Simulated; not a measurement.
**Te2Mo: the effect of functional**

The system is Te2Mo, a slab with vacuum.

```xyz
6
Lattice="6.3616 0.0000 0.0000 0.0000 3.4804 0.0000 -0.0857 0.0000 36.1759" Properties=species:S:1:pos:R:3 pbc="T T T"
Te    2.6844    2.6103   19.5604
Te    3.5915    0.8701   16.6155
Te    5.8104    0.8701   20.1329
Te    0.4655    2.6103   16.0430
Mo    1.1110    0.8701   17.9963
Mo    5.1649    2.6103   18.1796
```

Alike in all runs:

| Property | Result |
| --- | --- |
| Program | unnamed code |
| Task | band structure |
| Potentials or basis | all-electron LAPW, scalar-relativistic |
| Cutoff | 246 eV (chosen from the basis error) |
| Basis error allowed | 0.002 eV/atom |
| k mesh | 4 × 8 × 1 |
| Occupations | fermi-dirac, width 0.05 eV |
| Spin | no spin polarisation |

**Question.** One run gave: largest force 0.48 eV/Å. Which functional did it use?
A. PBEsol
B. LDA
C. r2SCAN

**Answer.** B.

```tsv
functional	largest force (eV/Å)
PBEsol	0.25
LDA	0.48
r2SCAN	0.02
```

Wall times with 6 atoms in the input: LDA band structure, 4 min; PBEsol band structure, 4.2 min; r2SCAN band structure, 4.9 min. They ran on 4 threads of Intel Xeon at 2.5 GHz (Skylake/Cascade Lake). Each time covers all that its run computed. The hosts were shared, and the program was a development build.
